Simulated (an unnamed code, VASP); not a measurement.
**One calculation of O, two programs**

```xyz
2
Lattice="1.6749 0.9670 3.7320 -1.6749 0.9670 3.7320 0.0000 -1.9341 3.7320" Properties=species:S:1:pos:R:3 pbc="T T T"
O     0.0085    0.0789    0.6178
O    -0.0113   -0.0755   10.4476
```

Change from the starting cell: atoms moved at random, drawn with an rms of 0.15 Å.

Alike in both runs: task single point; functional PBE; dispersion D3(BJ); k mesh 9 × 9 × 9; occupations fermi-dirac, width 0.15 eV; no spin polarisation.

```csv
,VASP,unnamed code
version,VASP 6.6.1,unnamed code
potentials or method,"VASP PAW PBE potentials, release 64 (O), cutoff 520 eV","all-electron LAPW, point nuclei"
```

```csv
,VASP,unnamed code,unnamed code less VASP
gap on the k mesh at the Fermi level (eV),none,none,-
pressure (GPa),-14.1,-14.7,-0.61
largest component of the traceless stress (GPa),22.90,24.53,+1.627
rms of the force components (eV/Å),3.491,3.730,+0.2385
dispersion energy (meV/atom),-43.7,-43.7,-0.01
```

Atom by atom the forces differ by 0.238 eV/Å (rms over components). A gap of «none» marks a metal or a gap that the smearing closes. The unnamed code ran all-electron here, so the differences hold the error of VASP's frozen core and of both bases.

Caveats: spin is off for a triplet molecule; pairwise dispersion overbinds metals, which lowers pressure and volume; forces of over 1 eV/Å show positions far from the minimum, so gaps and moduli don't describe the material at rest (VASP).

Cost of the runs:

|  | VASP | unnamed code |
| --- | --- | --- |
| wall time | not given | 98 s |
| run on | 1 core | 1 thread |
| processor | Intel Xeon Platinum 8259CL (Skylake/Cascade Lake) | Intel Xeon Platinum 8488C (Sapphire Rapids) |
| launch command | `mpirun -np 1 vasp_std > vasp.out` | `dft run input.yaml --threads 1 --pin off --max-ram 2560MiB --backend cpu --events-out ev --progress --plain --runs-dir out` |

Each time is that of a single run on a shared host, so it is rough. A run may also have computed things that aren't shown. The unnamed code was a development build. These times show the scale of the cost.
